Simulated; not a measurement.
What a change of settings does to a run on MgSc

Structure from Materials Project entry mp-1174 (possibly hypothetical), not relaxed further.

First run: DFT, PBEsol, PAW with the program's default frozen-core files, scalar-relativistic.

Command: `dft run input.yaml --threads 1 --pin off --max-ram 2048MiB --backend cpu --events-out ev --progress --plain --runs-dir out` The run took about 4.1 s on 1 thread of a shared machine.

```yaml
crystal:
  lattice:
    - [3.59645124, 0.0, 0.0]
    - [0.0, 3.59645124, 0.0]
    - [0.0, 0.0, 3.59645124]
  atoms:
    - { symbol: Mg, position: [0.0, 0.0, 0.0] }
    - { symbol: Sc, position: [0.5, 0.5, 0.5] }
kpoints:
  mp_grid: { grid: [11, 11, 11] }
  band_path:
    path:
      - [0.0, 0.0, 0.0]
      - [0.0, 0.5, 0.0]
      - [0.5, 0.5, 0.0]
      - [0.0, 0.0, 0.0]
      - [0.5, 0.5, 0.5]
      - [0.0, 0.5, 0.0]
      - [0.5, 0.5, 0.5]
      - [0.5, 0.5, 0.0]
    npoints: 5
scf:
  occupations: { method: fermi_dirac, width: 0.03 }
hamiltonian:
  xc: pbesol
  pseudopotentials: { kind: paw }
output:
  forces: true
  stress: true
  eigenvalues: true
  efg: { contact_densities: true }
```

Result: converged; pressure -1.39 GPa; 6 SCF iterations.

Spin polarisation is left out, and whether a magnetic state lies lower isn't shown here.

The input is then changed:

```diff
@@ -7,4 +7,5 @@
     - { symbol: Mg, position: [0.0, 0.0, 0.0] }
     - { symbol: Sc, position: [0.5, 0.5, 0.5] }
+  symmetry: { detect: false }
 kpoints:
   mp_grid: { grid: [11, 11, 11] }
@@ -22,7 +23,9 @@
 scf:
   occupations: { method: fermi_dirac, width: 0.03 }
+  n_extra_bands: 8
 hamiltonian:
   xc: pbesol
   pseudopotentials: { kind: paw }
+  hubbard: { sites: [{ species: Sc, l: d, u_eff: 2.0 }], double_counting: amf }
 output:
   forces: true
```

Task: Predict the outcome of the changed run.

Result: It converged; pressure -1.40 GPa; 7 SCF iterations.

The results part of its log:

```
SCF 1 converged in 7 iterations: F = -4023.480025 eV  dr2 = 2.17e-8
  greatest PAW one-centre occupation: 1.000 electrons in one spin orbital (limit 2), on the Mg atom at site 0 (counted from 0), in its partial waves of l = 0
NSCF: frozen V_eff on 36 k-points
SCF converged after 7 iterations
Free energy (F): -4023.480025 eV
Harris-Foulkes:  -4023.480025 eV  (|F-HF|=1.72e-8)
Internal energy: -4023.471462 eV  (E = F + TS)
E sigma→0 (E₀):  -4023.475743 eV
Entropy (-TS):   -0.008563 eV (-4.282 meV/atom)
Fermi energy:    7.485924 eV
--- Per-component energies (eV) ---
  E_band       = -519.540672
  E_kinetic    = 334.568844
  E_local      = -2444.311560  (includes V_loc(G=0)·N_el)
  E_nonlocal   = 180.420729
  E_hartree    = 858.003519
  E_xc         = -131.093340
  E_vxc        = -164.500728  (∫ρ·V_xc dr)
  E_hubbard    = -0.001105  (on-site DFT+U / exact-exchange correction)
  E_vhub       = -0.002206  (the Hubbard potential's part of the band-sum identity)
  E_paw        = -1212.763106  (= ΣΔE_a)
  E_vpaw       = -141.725337  (= ΣTr[D̂ρ^β])
  E_aug_tail   = 0.000009  (compensation charges beyond the density's cutoff)
  E_ewald      = -1608.483340
  E_core_change = 0.187887  (= ΣΔE_core)
  E_smearing   = -0.008563  (= −TS)
  E_closure    = -0.000000  (closes the sum)
  Σ components = -4023.480025   (vs F -4023.480025, Δ=0.00e0)
DFT+U double counting: amf (around mean field; hamiltonian.hubbard.double_counting)
--- Forces (eV/Å), atoms counted from 1 ---
  atom   1  Mg     0.00000004    -0.00000008    -0.00000003
  atom   2  Sc    -0.00000001     0.00000004     0.00000002
  max |Σ_I F_I| component: 3.81e-8 eV/Å
--- Stress (GPa, compression-positive) ---
       -1.401762      -0.000000       0.000000
       -0.000000      -1.401764       0.000000
        0.000000       0.000000      -1.401771
  P = ⅓ Tr σ = -1.4018 GPa (-14.018 kbar)
--- PAW observables at the nuclei: V_zz in 10²¹ V/m², potentials from the cell's mean, atoms counted from 1 ---
  atom   1  Mg V_zz =    +0.000001   η = 0.4860   by run symmetry: not_imposed
            electrostatic potential = -1101.635009 V   contact ρ = 7766.749482 e/Å³
  atom   2  Sc V_zz =    -0.000004   η = 0.9316   by run symmetry: not_imposed
            electrostatic potential = -2365.706756 V   contact ρ = 48428.812765 e/Å³
--- Band table (eV; the first three rows and the last of 666) ---
  k-point 0: bands = ["-67.1542", "-42.1026", "-34.0955", "-34.0955", "-34.0955", "-20.7724", "-20.7724", "-20.7724", "1.5407", "7.3548", "7.3548", "9.8966", "9.8966", "9.8966", "12.6628", "12.6628", "12.6628", "15.9529", "15.9529"]
  k-point 1: bands = ["-67.1542", "-42.1021", "-34.0958", "-34.0954", "-34.0954", "-20.7792", "-20.7719", "-20.7719", "1.6460", "7.3207", "7.3959", "9.7659", "9.7659", "9.9068", "12.1412", "12.8741", "12.8741", "15.8315", "16.3621"]
  k-point 2: bands = ["-67.1541", "-42.1009", "-34.0967", "-34.0954", "-34.0954", "-20.7974", "-20.7704", "-20.7704", "1.9574", "7.1400", "7.5107", "9.4740", "9.4740", "9.9344", "11.2946", "13.4103", "13.4103", "15.4977", "16.8339"]
  k-point 665: bands = ["-67.1540", "-42.0961", "-34.0996", "-34.0954", "-34.0954", "-20.8537", "-20.7717", "-20.7714", "4.1343", "5.0519", "7.9991", "8.5639", "8.8744", "9.8275", "10.7301", "14.2369", "15.0486", "15.5068", "16.1626"]
Occupation matrices written to <dir>
```
